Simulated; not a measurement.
## WO2: do energies and stresses tell the same story?

Theory: DFT PBE, scalar-relativistic, plane waves, PAW.

Plane waves to 420 eV, a k mesh through Γ of 8×8×14 on the computed 6-atom cell and Gaussian smearing (0.10 eV); no spin polarisation.

Relaxed cell: P4_2/mnm, a = 4.997 Å, b = 4.997 Å, c = 2.700 Å, α = 90.00°, β = 90.00°, γ = 90.00°, 6 atoms in the primitive cell. Whether it is the stable form of this composition wasn't checked.

Energies at zero smearing and pressures from the stress tensor, at volumes with shape and atoms relaxed:
```tsv
V (Å³/atom)	E − E(first) (meV/atom)	P (GPa)
9.887	0.00	49.15
10.224	-86.61	33.65
10.561	-143.20	20.53
10.898	-174.35	9.41
11.235	-183.94	0.00
11.572	-175.29	-7.97
11.909	-151.21	-14.70
12.359	-99.24	-22.04
```

Task: Check P = −dE/dV between neighbouring volumes, and get the bulk modulus from the pressures alone.

Result: With 1 eV/Å³ = 160.2 GPa:
| middle V (Å³/atom) | −ΔE/ΔV (GPa) | mean P (GPa) |
| --- | --- | --- |
| 10.055 | 41.172 | 41.399 |
| 10.392 | 26.901 | 27.086 |
| 10.729 | 14.805 | 14.969 |
| 11.066 | 4.558 | 4.704 |
| 11.404 | -4.110 | -3.987 |
| 11.741 | -11.449 | -11.333 |
| 12.134 | -18.525 | -18.368 |

The two differ by 0.23 GPa at most. The mean of two end pressures misses the average over a step by about ΔV² P″/12, up to 0.21 GPa here; with that taken off 0.02 GPa remains. Around V = 11.235 Å³/atom, the two neighbours give B = −V ΔP/ΔV = 11.235 × 17.38 / 0.674 = 289.7 GPa, against B0 = 287.9 GPa from the Birch–Murnaghan fit of the energies.

Spin–orbit coupling is left out, which can shift energies with elements as heavy as these. Spin polarisation was left out, and a magnetic state may lie lower.

Wall times with 6 atoms in the input, where recorded: PBE fixed-volume relaxation (7 runs), 50 to 58 s each on one thread (processor not recorded); PBE cell relaxation, 89 s on one thread of Arm Neoverse V1; PBE single point, 2.1 min on one thread of Arm Neoverse V1. Launch command of the longest: `dft run input.yaml --threads 1 --pin off --max-ram 2560MiB --backend cpu --events-out ev --progress --plain --runs-dir out`. The times give a sense of scale, and aren't a controlled comparison. Some hosts were shared, and the program was a development build.
